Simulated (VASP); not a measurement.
A run of VASP 6.6.1 is set up as follows.

Contents of INCAR:

```
  PREC = Accurate
  ENCUT = 520
  EDIFF = 1E-6
  ISMEAR = 1
  SIGMA = 0.15
  LREAL = False
  LASPH = True
  NELM = 80
  ALGO = Normal
  ISIF = 2
  LWAVE = False
  LCHARG = False
  GGA = PE
  NBANDS = 30
```

File KPOINTS:

```
regular mesh
0
Gamma
  3 3 5
```

POSCAR

```
IrO2
1.0
    4.4820450000      0.0000000000      0.0000000000
    0.0000000000      4.4820450000      0.0000000000
    0.0000000000      0.0000000000      3.1341440000
Ir O
2 4
Direct
    0.0075340609      0.0138039667     -0.0026064533
    0.5043217995      0.4891218183      0.5190243333
    0.3240583261      0.2994124334     -0.0126803363
    0.1903673435      0.8103827605      0.4702853475
    0.7068777757      0.7014693070      0.0057435140
    0.8068955131      0.1810323190      0.5157969768
```

Potentials or basis: VASP PAW PBE potentials, release 64 (Ir, O).

Launch:

```bash
$ cat potpaw_PBE.64/Ir/POTCAR potpaw_PBE.64/O/POTCAR > POTCAR
$ mpirun -np 1 vasp_std > vasp.out
```

What does it give for the band gap on the k mesh?

None (metal or under the smearing width).

What does it give for the largest force?

4.735 eV/Å.

Forces on the atoms (eV/Å):
```
Ir  -0.076 -2.082 -0.893
Ir   1.290  2.975 -3.450
O   -0.668 -0.112  2.312
O    0.863 -0.486  2.302
O   -1.269 -1.345  0.630
O   -0.140  1.049 -0.902
```

Caveat: the k mesh is coarse (spacing up to 0.47 Å⁻¹), so the values aren't converged; forces of over 1 eV/Å show positions far from the minimum, so gaps and moduli don't describe the material at rest. The run has no spin-orbit coupling, so splittings on Ir are missing.

The PBE single point behind this (6 atoms in its input) needed 26 s of wall time on one MPI rank of Intel Xeon Platinum 8488C (Sapphire Rapids). The host was shared with other jobs.
